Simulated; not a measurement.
Bicrystals of relaxed bulk YTl (Pm-3m, 27.49 Å³/atom, gap on the mesh 0.00 eV): one grain is mirrored in the boundary plane and shifted (fractions of the plane's cell), where said the two species change places in it, close atoms are joined, tilt boundaries are opened by 0.15 Å, then atoms and the cell's height are relaxed. Energies are the mean of the cell's two boundaries over the bulk on a matched mesh; other shifts may lie lower.

Theory: DFT PBE, scalar-relativistic, plane waves, PAW.

Cutoff 420 eV, Gaussian smearing of 0.10 eV, energies at zero smearing, symmetry of each start kept, no spin polarisation.

```json
{"start": "Σ3 (211), mirror on a plane, shift [0, 0]", "atoms": "24", "k mesh": "6×6×2", "boundary energy (mJ/m²)": "208", "excess width (Å)": "0.22", "gap on the mesh (eV)": "0"}
{"start": "Σ3 (211), mirror on a plane, shift [0, 0], species swapped", "atoms": "24", "k mesh": "6×6×2", "boundary energy (mJ/m²)": "209", "excess width (Å)": "0.23", "gap on the mesh (eV)": "0"}
```

Spin-orbit coupling is left out, which matters for the bands of heavy elements.

Small energy differences in metals hang on the k mesh (about 10 mJ/m² or 1 to 2 meV/atom on the mesh of the relaxation).

Cost: 2 runs of about 2.4 core-hours in all, on Intel Xeon Platinum 8259CL (Skylake/Cascade Lake) (shared hosts).